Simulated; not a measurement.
## Calculated with an electronic-structure code: Ba2YCu3O7, relaxation

The input file (plane waves):

```yaml
crystal:
  lattice:
    - [3.79833899, 0.0, 0.0]
    - [0.0, 3.86240568, 0.0]
    - [0.0, 0.0, 11.57876103]
  atoms:
    - { symbol: O, position: [0.5, 0.0, 0.3782], spin: 0.0 }
    - { symbol: O, position: [0.5, 0.0, 0.6218], spin: 0.0 }
    - { symbol: Cu, position: [0.0, 0.0, 0.0], spin: 1.0 }
    - { symbol: O, position: [0.0, 0.5, 0.3768], spin: 0.0 }
    - { symbol: O, position: [0.0, 0.5, 0.6232], spin: 0.0 }
    - { symbol: Cu, position: [0.0, 0.0, 0.3547], spin: 1.0 }
    - { symbol: Cu, position: [0.0, 0.0, 0.6453], spin: 1.0 }
    - { symbol: "Y", position: [0.5, 0.5, 0.5], spin: 0.0 }
    - { symbol: Ba, position: [0.5, 0.5, 0.185], spin: 0.0 }
    - { symbol: Ba, position: [0.5, 0.5, 0.815], spin: 0.0 }
    - { symbol: O, position: [0.0, 0.0, 0.1606], spin: 0.0 }
    - { symbol: O, position: [0.0, 0.0, 0.8394], spin: 0.0 }
    - { symbol: O, position: [0.0, 0.5, 0.0], spin: 0.0 }
kpoints:
  mp_grid: { grid: [5, 5, 2], shift: [0, 0, 0] }
magnetization:
  spin_polarized: true
scf:
  occupations: { method: fermi_dirac }
  lower_state_search: "off"
hamiltonian:
  pseudopotentials: { kind: paw }
  xc: pbe
basis:
  ecutwfc: 420
  fft_grid_basis: typed
relax:
  max_steps: 40
  f_tol: 0.03
output:
  forces: true
  stress: true
  eigenvalues: true
  bader: false
  populations: true
  elf: true
  write_potential: true
  volumetric_format: npy
  dos:
    e_range: [-12, 8]
    de: 0.05
    projected: { site_lists: { Ba: [Ba], Cu: [Cu], O: [O], "Y": ["Y"] } }
checkpoint:
  read: saved_state
```

The command:

```bash
dft run input.yaml --threads 2 --pin off --max-ram 4096MiB --backend cpu --events-out ev --progress --plain --runs-dir out
```

Origin of the cell: a database entry, scaled a little.

The smearing width isn't typed, so it takes its default of 0.1 eV.

The saved state is a converged single point of the same cell.

Steps:

```
step  ΔF (meV/atom)  max force component (eV/Å)  SCF iterations  step was
   1            0.0                       0.394              19  accepted
   2           11.0                       1.170              17  rejected
   3           -1.9                       0.155              18  accepted
   4           -2.0                       0.175              13  accepted
   5           -2.3                       0.029              10  accepted
   6           -2.3                       0.029               5  accepted
```

Step 1, with forces in eV/Å:

```xyz
13
Lattice="3.798 0.000 0.000 0.000 3.862 0.000 0.000 0.000 11.579" Properties=species:S:1:pos:R:3:forces:R:3 pbc="T T T" step=1
O     1.899    0.000    4.379    0.000    0.000    0.090
O     1.899    0.000    7.200    0.000    0.000   -0.090
Cu    0.000    0.000    0.000    0.000    0.000    0.000
O     0.000    1.931    4.363    0.000    0.000    0.159
O     0.000    1.931    7.216    0.000    0.000   -0.159
Cu    0.000    0.000    4.107    0.000    0.000   -0.160
Cu    0.000    0.000    7.472    0.000    0.000    0.160
Y     1.899    1.931    5.789    0.000    0.000    0.000
Ba    1.899    1.931    2.142    0.000    0.000   -0.394
Ba    1.899    1.931    9.437    0.000    0.000    0.394
O     0.000    0.000    1.860    0.000    0.000    0.086
O     0.000    0.000    9.719    0.000    0.000   -0.086
O     0.000    1.931    0.000    0.000    0.000    0.000
```

Step 3, with forces in eV/Å:

```xyz
13
Lattice="3.798 0.000 0.000 0.000 3.862 0.000 0.000 0.000 11.579" Properties=species:S:1:pos:R:3:forces:R:3 pbc="T T T" step=3
O     1.899    0.000    4.378    0.000    0.000    0.059
O     1.899    0.000    7.201    0.000    0.000   -0.059
Cu    0.000    0.000    0.000    0.000    0.000    0.000
O     0.000    1.931    4.368    0.000    0.000    0.072
O     0.000    1.931    7.211    0.000    0.000   -0.072
Cu    0.000    0.000    4.095    0.000    0.000   -0.155
Cu    0.000    0.000    7.483    0.000    0.000    0.155
Y     1.899    1.931    5.789    0.000    0.000    0.000
Ba    1.899    1.931    2.090    0.000    0.000    0.009
Ba    1.899    1.931    9.489    0.000    0.000   -0.009
O     0.000    0.000    1.859    0.000    0.000    0.051
O     0.000    0.000    9.720    0.000    0.000   -0.051
O     0.000    1.931    0.000    0.000    0.000    0.000
```

Step 4, with forces in eV/Å:

```xyz
13
Lattice="3.798 0.000 0.000 0.000 3.862 0.000 0.000 0.000 11.579" Properties=species:S:1:pos:R:3:forces:R:3 pbc="T T T" step=4
O     1.899    0.000    4.380    0.000    0.000    0.037
O     1.899    0.000    7.198    0.000    0.000   -0.037
Cu    0.000    0.000    0.000    0.000    0.000    0.000
O     0.000    1.931    4.371    0.000    0.000    0.047
O     0.000    1.931    7.208    0.000    0.000   -0.047
Cu    0.000    0.000    4.085    0.000    0.000   -0.108
Cu    0.000    0.000    7.493    0.000    0.000    0.108
Y     1.899    1.931    5.789    0.000    0.000    0.000
Ba    1.899    1.931    2.092    0.000    0.000    0.007
Ba    1.899    1.931    9.487    0.000    0.000   -0.007
O     0.000    0.000    1.878    0.000    0.000   -0.175
O     0.000    0.000    9.701    0.000    0.000    0.175
O     0.000    1.931    0.000    0.000    0.000    0.000
```

Step 5, with forces in eV/Å:

```xyz
13
Lattice="3.798 0.000 0.000 0.000 3.862 0.000 0.000 0.000 11.579" Properties=species:S:1:pos:R:3:forces:R:3 pbc="T T T" step=5
O     1.899    0.000    4.377    0.000    0.000    0.029
O     1.899    0.000    7.202    0.000    0.000   -0.029
Cu    0.000    0.000    0.000    0.000    0.000    0.000
O     0.000    1.931    4.371    0.000    0.000    0.016
O     0.000    1.931    7.208    0.000    0.000   -0.016
Cu    0.000    0.000    4.069    0.000    0.000   -0.027
Cu    0.000    0.000    7.510    0.000    0.000    0.027
Y     1.899    1.931    5.789    0.000    0.000    0.000
Ba    1.899    1.931    2.087    0.000    0.000    0.013
Ba    1.899    1.931    9.492    0.000    0.000   -0.013
O     0.000    0.000    1.865    0.000    0.000   -0.024
O     0.000    0.000    9.713    0.000    0.000    0.024
O     0.000    1.931    0.000    0.000    0.000    0.000
```

Step 6, with forces in eV/Å:

```xyz
13
Lattice="3.798 0.000 0.000 0.000 3.862 0.000 0.000 0.000 11.579" Properties=species:S:1:pos:R:3:forces:R:3 pbc="T T T" step=6
O     1.899    0.000    4.377    0.000    0.000    0.029
O     1.899    0.000    7.202    0.000    0.000   -0.029
Cu    0.000    0.000    0.000    0.000    0.000    0.000
O     0.000    1.931    4.371    0.000    0.000    0.016
O     0.000    1.931    7.208    0.000    0.000   -0.016
Cu    0.000    0.000    4.069    0.000    0.000   -0.027
Cu    0.000    0.000    7.510    0.000    0.000    0.027
Y     1.899    1.931    5.789    0.000    0.000    0.000
Ba    1.899    1.931    2.087    0.000    0.000    0.014
Ba    1.899    1.931    9.492    0.000    0.000   -0.014
O     0.000    0.000    1.865    0.000    0.000   -0.024
O     0.000    0.000    9.713    0.000    0.000    0.024
O     0.000    1.931    0.000    0.000    0.000    0.000
```

- Free energy lowered by: 2.3 meV/atom
- Final pressure: 5.04 GPa
- Relaxation steps listed: 6
- Gap on the mesh: none (metal)

Caveats: a starting moment was lost; no moments, though an odd count or open d shells may carry them; the SCF threshold is looser than advised for a stress; the k mesh is coarse if the cell is a metal; the relaxation held the start's symmetry, so the end may be a saddle point.

Time: 210 s of wall time on 2 CPU thread(s) of a shared host, from a saved density.
